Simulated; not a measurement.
LaF3, explained

The computed numbers are results of r²SCAN, scalar-relativistic (no spin polarisation) in a plane-wave PAW code at 500 eV, Γ-centred 8×8×8 mesh, 0.05 eV Gaussian smearing. The datasets are the program's generated set soft_2.

The chain of runs began from a cell from COD that may be a prediction, expanded in volume.

The relaxed structure (symmetry read at 0.01 Å). The structure is tetragonal, space group I4/mmm (No. 139). Conventional cell: a = 3.848 Å, b = 3.848 Å, c = 6.634 Å, α = 90.00°, β = 90.00°, γ = 90.00°. La (site symmetry 4/mmm) has 12 F at 2.54 to 2.72 Å as nearest neighbours. Around F (site symmetry -4m2) lie 4 La at 2.54 Å and 8 F at 2.54 to 2.72 Å. Around F (site symmetry 4/mmm) lie 8 F at 2.54 Å and 4 La at 2.72 Å. (Neighbours are counted to 15 % beyond the shortest distance.)

Results at this level of theory:

- Volume: 12.28 Å³/atom
- Band gap: 5.85 eV
- Smallest direct gap: 5.85 eV
- Bader charges: La 2.41; F -0.80, -0.81 e
- f electrons (orthogonalised atomic orbitals): La 0.21
- Formation energy from the elements (0 K, uncorrected): -4.37 eV/atom
- Bulk modulus (Birch–Murnaghan): 140 GPa
- Pressure derivative B0′: 4.6
- Shear modulus (Hill): 46 GPa
- Young's modulus: 124 GPa
- Poisson's ratio: 0.35
- Elastically stable: yes

Should it be a metal or an insulator?

Formal charges La³⁺, F⁻ balance and leave closed shells on every ion, so a band insulator is expected, and the gap is 5.85 eV.

What kind of gap is it?

It is direct, 5.85 eV. Within 0.6 eV of the edges the projected states are 98 % F 2p at the top of the valence band and 98 % La 4f at the bottom of the conduction band. The gap runs from the anion's p states to empty La levels; semilocal functionals put empty 4f levels too low, so in the real crystal the edge is more likely La 5d.

What fixes the bond lengths?

Shannon's ionic radii give a check on the bond lengths: La³⁺ with 12 neighbours 1.36 Å + F⁻ 1.31 Å = 2.67 Å against a computed mean of 2.60 Å. Sums and bonds agree within 3 %, so ion sizes set the bond lengths.

Bader charges against formal ones: La +2.41 (+3), F −0.80 (−1). The cations give up 80 % of the formal charge; Bader charges stay under formal ones because the anions' density reaches into the cations' basins, though a share this high marks a strongly ionic bond.

How stiff is it, in energy terms?

B0·V0 = 139.7 GPa × 12.28 Å³ = 10.71 eV/atom sets the scale: near the minimum ΔE ≈ ½ B0 V0 x², with x = V/V0 − 1, and a pressure of 1.4 GPa squeezes the volume by about 1 %. At the ends of the curve: x = −4.0 % predicts 8.6 meV/atom and the run gives 9.3; x = +7.0 % predicts 26.2 meV/atom and the run gives 23.1. The curve is steeper than the parabola on the compressed side and flatter on the expanded side: the bulk modulus rises with pressure.

Kohn–Sham gaps of semilocal functionals lie under measured ones, often by a third or more. For elements this heavy, spin–orbit coupling would shift levels and gaps; it isn't included here.

Wall times with 4 atoms in the input, where recorded: r2SCAN fixed-volume relaxation (5 runs), 8.2 to 15 s each; r2SCAN single point, 30 s; r2SCAN elastic-constant run, 2.7 min. They ran on 2 threads of Intel Xeon Platinum 8259CL (Skylake/Cascade Lake). Launch command: `dft run input.yaml --threads 2 --pin off --max-ram 3072MiB --backend cpu --events-out ev --progress --plain --runs-dir out`. Each time covers all that its run computed. The hosts were shared, so the times are rough. The program was a development build.
